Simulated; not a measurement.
TiBr2:

```
CELL_PARAMETERS angstrom
3.62900 0.00000 0.00000
-1.81450 3.14281 0.00000
0.00000 0.00000 6.49200
ATOMIC_POSITIONS crystal
Br 0.66667 0.33333 0.75000
Br 0.33333 0.66667 0.25000
Ti 0.00000 0.00000 0.00000
```

```yaml
Program: an electronic-structure code
Task: relaxation of cell and atoms
Functional: r2SCAN
Potentials_or_basis: built-in PAW
Cutoff: "500 eV (not typed: the program's choice for these potentials)"
k_mesh: 8 × 8 × 4
Occupations: fermi-dirac, width 0.05 eV
Spin: no spin polarisation
Hubbard_terms: Ti d U = 5 eV
```

At the start: volume 24.68 Å³/atom.

**Question.** How do energy, volume and symmetry change on relaxing?

**Answer.** It ends after 6 steps and the volume is 27.80 Å³/atom (+12.7 %); space group P-3m1 (No. 164, to 0.05 Å).

Step by step:
```
step  energy change (eV)  largest force (eV/Å)  volume (Å³)
   1              0.0000                0.0534        74.04
   2             -0.0976                0.0798        82.32
   3             -0.0980                0.0868        83.15
   4             -0.0992                0.0034        83.30
   5             -0.0992                0.0007        83.41
   6             -0.1020                0.0007        83.41
```

Final structure:
```xyz
3
Lattice="3.8250 0.0000 0.0000 -1.9125 3.3125 0.0000 0.0000 0.0000 6.5835" Properties=species:S:1:pos:R:3 pbc="T T T"
Br    1.9125    1.1042    5.0284
Br    0.0000    2.2083    1.5551
Ti    0.0000    0.0000    0.0000
```

Caveat: the plane-wave basis is chosen anew once the cell has moved, so the energies of steps on either side of that aren't comparable; U without spin polarisation on a metal has little footing; the PAW data sets come from PBE, with cores solved anew for the run's functional, which leaves a small shift of forces and pressure.

Time and hardware: the r2SCAN+U cell relaxation behind this (3 atoms in its input) took 33 s (wall time) on 2 threads of Arm Neoverse V1, with a peak memory of 0.63 GiB. The command was `dft run input.yaml --threads 2 --pin off --max-ram 5632MiB --backend cpu --events-out ev --progress --plain --runs-dir out`. The host was shared with other jobs. The program was a development build.
